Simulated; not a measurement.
TiPt: the change of pressure with volume per atom

Results calculated with an electronic-structure code, not measured. Periodic Kohn-Sham DFT of a crystal at fixed atoms; pressure and stress are positive in compression; the energy is the free energy less that of spherical unpolarised free atoms; site moments are those in the method's own spheres, positive along +z.

Cell of the first row (space group Pm-3m, No. 221):
```
CELL_PARAMETERS angstrom
3.12680 0.00000 0.00000
0.00000 3.12680 0.00000
0.00000 0.00000 3.12680
ATOMIC_POSITIONS crystal
Ti 0.50000 0.50000 0.50000
Pt 0.00000 0.00000 0.00000
```

Settings of every row: method frozen-core PAW; functional PBEsol; relativity scalar; k mesh 10x10x10; filling fermi-dirac; smearing width 0.05 eV; wave cutoff 420 eV; paw set soft_2.

Atom start moment: 0 on all atoms.

Limits: PAW files made with PBE; no spin-orbit coupling on heavy atoms.

```
row  volume per atom (Å³)  pressure (GPa)
  1                15.286               ?
  2                15.611           -1.46
  3                15.936          -5.326
  4                16.099          -7.097
  5                16.261          -8.768
  6                16.424         -10.344
  7                16.587         -11.829
  8                16.912         -14.549
  9                17.237         -16.962
```

Question: what pressure should row 1 give?

Worked fit of pressure. Take u = (V_r/V)^(2/3) − 1 with V_r = 16.343 Å³ an atom, which is twice the finite (Eulerian) strain; such expansions in the strain, on which the Birch-Murnaghan equation of state is built, carry the rest volume and the bulk modulus. The shown rows have u = 0.03102, 0.01695, 0.01008, 0.00336, -0.00329, -0.00983, -0.02256, -0.03488. Least squares give pressure = −9.5701 + 237.364 × u + 754.53 × u² + 716 × u³ GPa; a parabola predicts inner rows, each left out in turn, worse (root mean square 0.0072 against 0.0033 GPa). The rows lie off it by 0.000, 0.001, 0.003, -0.004, -0.001, 0.002, 0.000, 0.000. The withheld row has u = 0.04558, so the fit gives −9.5701 + 237.364 × (0.04558) + 754.53 × (0.04558)² + 716 × (0.04558)³ = 2.884 GPa.

The calculation gave 2.874 GPa. The fit lies 0.010 GPa (0.05 % of the column's range) above it; its largest miss of a shown row is 0.004 GPa. This row lies beyond the range of the fit.

Timing: 9 timed runs behind this (inputs of 2 atoms) took 3.6 to 13 s of wall time each (median 3.7 s), on one thread of Arm Neoverse V2. Launch command: `dft run input.yaml --threads 1 --pin off --max-ram 3072MiB --backend cpu --events-out ev --progress --plain --runs-dir out`. The hosts were shared with other jobs. The program was a development build.
